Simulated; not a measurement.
**Cd on a Ga site in GaAs**

These are results of an electronic-structure code, DFT PBEsol, scalar-relativistic, plane waves, PAW, not measurements. Run with 420 eV cutoff, 3×3×3 k-mesh, Gaussian smearing of 0.02 eV, collinear spin in charge 0 alone.

Host crystal, relaxed:

```cif
data_structure
_symmetry_space_group_name_H-M 'P 1'
_symmetry_Int_Tables_number 1
_cell_length_a 4.0008
_cell_length_b 4.0008
_cell_length_c 4.0008
_cell_angle_alpha 60.000
_cell_angle_beta 60.000
_cell_angle_gamma 60.000
_cell_volume 45.28
loop_
_atom_site_label
_atom_site_type_symbol
_atom_site_fract_x
_atom_site_fract_y
_atom_site_fract_z
_atom_site_occupancy
Ga1 Ga 0.00000 0.00000 0.00000 1
As1 As 0.75000 0.75000 0.75000 1
```

Supercell of 32 atoms, rows in host cell vectors: 1 -3 1; 1 1 -3; 1 1 1. Atoms relax at the host's cell from a start displaced at random by 0.06 Å near the defect, so other minima may exist. The cell is small, so energies carry finite-size errors of tenths of an eV. The host's Kohn–Sham gap is 0.43 eV. Atoms are taken from and returned to the elements' standard states. Charged cells are corrected for image charges with the computed static dielectric tensor (mean 16.2) and aligned with the host's potential at far atoms (alignment terms reach 0.19 eV; the program doubts the alignment in some charges, where it is up to 0.19 eV). No band-filling term is added, and the Fermi level counts from the host's valence band top.

Starting moments were lost in some runs.

Defect: Cd on a Ga site set at (0.000, 0.000, 0.000) of the host cell. Before relaxation its nearest neighbours are 4 As at 2.45 Å.

| charge | E_f at the valence band top (eV) | over the neutral state (eV) | moment (μB) | largest move (Å) | atoms near the site |
| --- | --- | --- | --- | --- | --- |
| 0 | 1.03 | 0.00 | 0.00 | 0.11 | 1 As at 2.55 Å, 3 As at 2.56 Å |
| -1 | 1.20 | 0.17 | 0.00 | 0.11 | 4 As at 2.56 Å |

Among the charges computed the stable one is 0 at the valence band top, changing to -1 at 0.17 eV. In charge 0 the cell has partly filled bands: a level of the defect may be part filled, the carrier may sit in the host's bands, or levels may cross between the k points, so transitions that involve it are doubtful.

Cost: 3 runs of about 2.4 core-hours in all, on Arm Neoverse V1 (shared hosts).